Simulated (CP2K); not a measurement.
The system is MgBr2.

```xyz
3
Lattice="3.8100 0.0000 0.0000 -1.9050 3.2996 0.0000 0.0000 0.0000 6.2600" Properties=species:S:1:pos:R:3 pbc="T T T"
Br    1.9050    1.0999    4.6950
Br    0.0000    2.1997    1.5650
Mg    0.0000    0.0000    0.0000
```

Base run:

* Program: CP2K 2026.2
* Functional: TB-mBJ
* Potentials or basis: POTENTIAL_UZH Br GTH-PBE-q7, Mg GTH-PBE-q10; TZVP-MOLOPT-PBE-GTH basis
* Density cutoff: 19048 eV
* k mesh: 8 × 8 × 5
* Occupations: fermi-dirac, width 0.05 eV
* Spin: no spin polarisation

Its results: band gap on the k mesh 4.63 eV, direct.

Task: The run is repeated on the same cell with these changes: functional from TB-mBJ to PBEsol; ngrids from 5 to 4. What comes out?

Result: Band gap on the k mesh 3.94 eV, direct.

Caveats: the basis of atomic orbitals isn't converged, which shifts pressures, moduli and gaps; this is a model potential without an energy functional, so only levels have meaning (some runs).

Wall times with 3 atoms in the input: PBEsol band structure, 34 s; TB-mBJ band structure, 68 s. They ran on one thread of Arm Neoverse V2. Launch command: `OMP_NUM_THREADS=1 cp2k.psmp -i mgbr2_bands.inp -o mgbr2_bands.out`. Each time covers all that its run computed. The hosts were shared, so the times are rough.
